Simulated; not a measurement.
Working through a G0W0 quasiparticle calculation of K2Se, space group Fm-3m

With the program, Python API.

The script reads `POSCAR_k2se`:
```text
K2Se
1.0
   0.00000000    3.83800000    3.83800000
   3.83800000    0.00000000    3.83800000
   3.83800000    3.83800000    0.00000000
K Se
2 1
Direct
   0.25000000    0.25000000    0.25000000
   0.75000000    0.75000000    0.75000000
   0.00000000    0.00000000    0.00000000
```

Typed at the interpreter:
```pycon
>>> from dataclasses import dataclass
>>> import dft as az
>>> from ase.io import read
>>> @dataclass(frozen=True)
... class Settings:
...     xc: str = "lda"
...     filling: str = "fixed"
...
>>> opts = Settings()
>>> atoms = read("POSCAR_k2se", format="vasp")
>>> system = az.Crystal.from_ase(atoms)
>>> base = (
...     system.calculation()
...     .functional(opts.xc)
...     .kpoints(4)  # sampling of the Brillouin zone
...     .occupations(opts.filling)
...     .gw(empty_bands=100, screening_cutoff=100, quasiparticle_bands=("v3", "c1"))
... )
>>> events = []
>>> res = base.session().plan().execute(on_event=events.append, runs_dir="gw_run")
DeckWarning: basis.ecutwfc = 420 eV, auto-derived from the records' recommended cutoffs: set by K (normal level)
>>> gw = next(e["data"] for e in events if e["event"] == "gw_qp")
>>> top = gw["frontier_bands"]["highest_filled_band"]
>>> print(" k band    E_KS   Sigma_x  Sigma_c     Vxc      Z    E_QP (eV)")
 k band    E_KS   Sigma_x  Sigma_c     Vxc      Z    E_QP (eV)
>>> for qp in gw["qp"]:
...     print(f"{qp['ik']:2d} {qp['band']:4d} {qp['eps_ks_ev']:7.3f} {qp['sigma_x_ev']:9.3f} {qp['sigma_c_at_ks_ev']:8.3f} {qp['vxc_ev']:8.3f} {qp['z']:6.3f} {qp['e_qp_ev']:8.3f}")
...
 0   15   2.370   -15.759    1.750  -13.023  0.785    1.602
 0   16   2.370   -15.759    1.750  -13.023  0.785    1.602
 0   17   2.370   -15.759    1.750  -13.023  0.785    1.602
 0   18   4.407    -4.131   -2.673   -7.663  0.836    5.121
 1   15   1.989   -14.805    1.665  -12.056  0.786    1.144
 1   16   2.424   -15.953    1.768  -13.197  0.785    1.654
 1   17   2.424   -15.953    1.768  -13.197  0.785    1.654
 1   18   5.512    -5.212   -2.682   -8.868  0.827    6.313
 2   15   1.813   -14.922    1.757  -11.977  0.784    0.892
 2   16   2.477   -16.150    1.785  -13.375  0.784    1.706
 2   17   2.477   -16.150    1.785  -13.375  0.784    1.706
 2   18   6.782    -4.404   -3.064   -8.641  0.828    7.744
 3   15   1.897   -14.621    1.660  -11.882  0.786    1.055
 3   16   2.444   -16.064    1.778  -13.281  0.785    1.662
 3   17   2.444   -16.064    1.778  -13.281  0.785    1.662
 3   18   5.790    -5.096   -2.694   -8.717  0.826    6.552
 4   15   1.880   -14.985    1.742  -12.106  0.784    0.997
 4   16   2.328   -15.884    1.773  -13.063  0.785    1.512
 4   17   2.494   -16.246    1.793  -13.447  0.785    1.711
 4   18   6.153    -3.293   -2.894   -7.116  0.831    6.921
 5   15   1.965   -14.992    1.715  -12.152  0.786    1.090
 5   16   2.272   -15.786    1.772  -12.960  0.784    1.452
 5   17   2.474   -16.135    1.782  -13.365  0.785    1.704
 5   18   6.339    -4.373   -2.855   -8.247  0.826    7.175
 6   15   1.707   -14.793    1.760  -11.875  0.782    0.811
 6   16   2.512   -16.344    1.803  -13.520  0.785    1.716
 6   17   2.512   -16.344    1.803  -13.520  0.785    1.716
 6   18   5.697    -2.855   -2.842   -6.525  0.835    6.385
 7   15   2.089   -15.454    1.762  -12.597  0.784    1.238
 7   16   2.089   -15.454    1.762  -12.597  0.784    1.238
 7   17   2.490   -16.248    1.793  -13.420  0.785    1.683
 7   18   5.942    -2.923   -2.899   -6.735  0.834    6.698
>>> for key, label in (("eps_ks_ev", "Kohn-Sham"), ("e_qp_ev", "G0W0")):
...     filled = max(qp[key] for qp in gw["qp"] if qp["band"] <= top)
...     empty = min(qp[key] for qp in gw["qp"] if qp["band"] > top)
...     print(f"{label} gap on the mesh: {empty - filled:.3f} eV")
...
Kohn-Sham gap on the mesh: 1.895 eV
G0W0 gap on the mesh: 3.405 eV
>>> print("static dielectric eigenvalues (RPA, this mesh):", [round(e, 3) for e in gw["screening"][0]["eps_tensor_eigenvalues"]])
static dielectric eigenvalues (RPA, this mesh): [3.224, 3.224, 3.224]
```

What to keep in mind:
- Absolute energies stand on the zero of these potentials, so only differences at equal settings mean something. A total without «per atom» is that of the whole cell that was run.
- The structure is a deposited one; some such entries were measured under pressure or heat, so a shift against it needn't be the functional's error alone.
- Warnings are shown shortened and without file and line.
- Mesh, empty bands and screening cutoff are small, so the quasiparticle gap isn't converged, and it is read on the mesh points alone. Spin-orbit coupling is left out, which matters for heavy elements.
- Wall time of the script: 46 s on 1 thread of Arm Neoverse V2, with other jobs on the host, peak memory 0.66 GiB.
